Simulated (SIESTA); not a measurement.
The system is HgTe.

```xyz
6
Lattice="4.6554 0.0000 0.0000 -2.3277 4.0317 0.0000 0.0000 0.0000 10.4232" Properties=species:S:1:pos:R:3 pbc="T T T"
Hg    3.1837    0.0000    3.4744
Hg   -1.5918    2.7571    6.9488
Hg    0.7359    1.2746    0.0000
Te    2.3949    0.0000    8.6860
Te   -1.1974    2.0740    1.7372
Te    1.1303    1.9577    5.2116
```

Measurements of this composition are mostly on another form, of space group No. 216.

* Program: SIESTA 5.4.2
* Task: single point
* Functional: PBEsol
* Potentials or basis: PseudoDojo 0.4 standard (PBEsol files)
* Basis: DZP (energy shift 0.003 Ry; two zetas on semicore shells)
* Grid cutoff: 800 Ry
* Energy shift: 0.003 Ry
* k mesh: 7 × 7 × 3
* Occupations: fermi-dirac, width 0.05 eV
* Spin: no spin polarisation

On this cell: pressure -2.2 GPa; largest force 0.413 eV/Å; band gap on the k mesh 0.71 eV, indirect (least direct gap 0.87 eV).

The same run follows on a disturbed copy (atoms moved at random, drawn with an rms of 0.05 Å):

```
Hg Te
1.0
     4.65544    0.00000    0.00000
    -2.32772    4.03173    0.00000
     0.00000    0.00000   10.42319
Hg Te
3 3
Direct
  0.68700 0.00299 0.33362
  0.98843 0.69060 0.66427
  0.30737 0.31724 0.00385
  0.51236 0.00080 0.83115
  0.00891 0.53338 0.16679
  0.48511 0.48381 0.49906
```

Q: What changes?

A: The energy moves by +4.0 meV/atom; pressure -2.5 GPa; largest force 0.631 eV/Å; band gap on the k mesh 0.73 eV, indirect (least direct gap 0.87 eV).

Forces on the atoms (eV/Å):
```
Hg  -0.168  0.208 -0.151
Hg   0.426  0.045  0.389
Hg   0.450 -0.067 -0.411
Te   0.066  0.085  0.122
Te  -0.353  0.138  0.290
Te  -0.417 -0.411 -0.236
```

Stress tensor (GPa, compression positive):
```
-2.27  0.12  0.27
 0.12 -3.02  0.10
 0.27  0.10 -2.14
```

Caveats: short orbitals over semicore shells can move pressures by several GPa; the valence orbitals were made in a potential fitted to the semicore shell under them, which widens gaps by tenths of an eV or more; spin-orbit coupling is left out, which moves the levels of the heavy elements; an odd mesh through Γ misses points on the zone boundary, where band edges often lie; the basis of atomic orbitals isn't converged, which shifts pressures, moduli and gaps.

Two timed runs behind this (PBEsol single point; inputs of 6 atoms) took 79 s of wall time each, on one thread of Arm Neoverse V1. Launch command of the longer: `siesta < HgTe.fdf > HgTe.out 2>&1`. The hosts were shared with other jobs.
